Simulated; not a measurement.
Geometry optimisation: input, command and trajectory.

```yaml
crystal:
  lattice:
    - [2.4419297186, -1.5008829295, 0.0430344429]
    - [2.4419297186, 1.5008829295, 0.0430344429]
    - [-1.4240873468, 0.0, 4.1419922887]
  atoms:
    - { symbol: V, position: [0.0, 0.0, 0.0], spin: 0.91 }
    - { symbol: O, position: [0.7369178021, 0.7369178021, 0.2247708614] }
    - { symbol: O, position: [0.2630821979, 0.2630821979, 0.7752291386] }
basis:
  ecutwfc: 420
kpoints:
  mp_grid: { grid: [10, 10, 6] }
hamiltonian:
  xc: pbe
  dispersion: d3bj
  hubbard: { sites: [{ species: V, l: d, u_eff: 3.25 }] }
scf:
  occupations: { method: gaussian, width: 0.02 }
output:
  forces: true
  stress: true
  eigenvalues: true
  populations: true
  write_density: true
  write_potential: true
  elf: true
  volumetric_format: npy
magnetization:
  spin_polarized: true
relax:
  adjacent_minimum: "off"
  f_tol: 0.01
  max_steps: 30
  cell: { stress_tol: 0.1, fix: [volume] }
```

```bash
dft run input.yaml --threads 1 --pin off --max-ram 2560MiB --backend cpu --events-out ev --progress --plain --runs-dir out
```

All numbers below come from an electronic-structure code, DFT PBE+U+D3(BJ), scalar-relativistic, plane waves, PAW.

The volume is held at 0.91 times that of the relaxed cell.

Of 7 frames 6 are shown, positions in Å and forces in eV/Å; the SCF threshold varies from step to step. Steps run on the plane waves of an earlier cell, with a Pulay correction in the pressure. The basis is chosen afresh for the last frame, the zero of the energies, and at times for earlier ones too; energy and pressure step there, also at an unchanged geometry.

```xyz
3
Lattice="2.4419 -1.5009 0.0430 2.4419 1.5009 0.0430 -1.4241 0.0000 4.1420" Properties=species:S:1:pos:R:3:forces:R:3 pbc="T T T" step=1 free_energy_over_end_meV_per_atom=5.15 pressure_GPa=11.52
V     0.0000    0.0000    0.0000    0.0000    0.0000    0.0000
O     3.2789    0.0000    0.9944   -0.1214    0.0000    0.4701
O     0.1809    0.0000    3.2336    0.1214    0.0000   -0.4701
3
Lattice="2.4544 -1.5081 0.0432 2.4544 1.5081 0.0432 -1.4304 0.0000 4.1011" Properties=species:S:1:pos:R:3:forces:R:3 pbc="T T T" step=2 free_energy_over_end_meV_per_atom=0.63 pressure_GPa=8.17
V     0.0000    0.0000    0.0000    0.0000    0.0000    0.0000
O     3.2956    0.0000    1.0006   -0.0574    0.0000    0.1511
O     0.1827    0.0000    3.1868    0.0574    0.0000   -0.1511
3
Lattice="2.4592 -1.5119 0.0428 2.4592 1.5119 0.0428 -1.4334 0.0000 4.0828" Properties=species:S:1:pos:R:3:forces:R:3 pbc="T T T" step=3 free_energy_over_end_meV_per_atom=0.10 pressure_GPa=6.68
V     0.0000    0.0000    0.0000    0.0000    0.0000    0.0000
O     3.3008    0.0000    1.0028   -0.0110    0.0000    0.0055
O     0.1842    0.0000    3.1656    0.0110    0.0000   -0.0055
3
Lattice="2.4597 -1.5118 0.0433 2.4597 1.5118 0.0433 -1.4330 0.0000 4.0820" Properties=species:S:1:pos:R:3:forces:R:3 pbc="T T T" step=4 free_energy_over_end_meV_per_atom=0.09 pressure_GPa=6.62
V     0.0000    0.0000    0.0000    0.0000    0.0000    0.0000
O     3.3010    0.0000    1.0035   -0.0049    0.0000    0.0000
O     0.1853    0.0000    3.1650    0.0049    0.0000    0.0000
3
Lattice="2.4597 -1.5118 0.0433 2.4597 1.5118 0.0433 -1.4330 0.0000 4.0820" Properties=species:S:1:pos:R:3:forces:R:3 pbc="T T T" step=5 free_energy_over_end_meV_per_atom=0.01 pressure_GPa=6.64
V     0.0000    0.0000    0.0000    0.0000    0.0000    0.0000
O     3.3010    0.0000    1.0035   -0.0049    0.0000   -0.0001
O     0.1853    0.0000    3.1650    0.0049    0.0000    0.0001
3
Lattice="2.4603 -1.5123 0.0429 2.4603 1.5123 0.0429 -1.4340 0.0000 4.0798" Properties=species:S:1:pos:R:3:forces:R:3 pbc="T T T" step=7 free_energy_over_end_meV_per_atom=0.00 pressure_GPa=6.56
V     0.0000    0.0000    0.0000    0.0000    0.0000    0.0000
O     3.3014    0.0000    1.0024    0.0045    0.0000   -0.0006
O     0.1853    0.0000    3.1632   -0.0045    0.0000    0.0006
```

Time: 120 s on 1 thread of Intel(R) Xeon(R) Platinum 8488C (Sapphire Rapids), with other jobs on the host, peak memory 0.6 GiB.

The state reached may not be the lowest one. The cell holds one magnetic atom, so it can only be ferromagnetic; an antiferromagnetic order may lie lower.